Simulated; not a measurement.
Runs of the program on Os. It takes space group P6_3/mmc (No. 194, hexagonal). Conventional cell: a = 2.734 Å, b = 2.734 Å, c = 4.320 Å, α = 90.00°, β = 90.00°, γ = 120.00°. Os (site symmetry -6m2) has 12 Os at 2.68 to 2.73 Å as nearest neighbours.

```tsv
task	level	cell	cutoff (eV)	smearing	pressure (GPa)
band structure	r2SCAN	as given	295	fermi-dirac 0.05 eV	(a)
relaxation of cell and atoms	BLYP+D3(BJ)	relaxed	-	fermi-dirac 0.05 eV	0.0
band structure	LDA	as given	295	fermi-dirac 0.05 eV	-8.6
single point	PBE	as given	295	gaussian 0.028 eV	8.7
```

Alike in all rows: potentials or basis all-electron LAPW, scalar-relativistic; no spin polarisation; k mesh 11 × 11 × 6; basis error allowed 0.001 eV/atom.

Task: Fill in the values left out.

Result: (a) 1.1.

The runs don't all hold the same shells in valence.

Time and hardware: 4 timed runs behind this (inputs of 2 atoms) took 27 s to 1.8 min of wall time each, on one thread of Arm Neoverse V1. The hosts were shared with other jobs. The program was a development build.
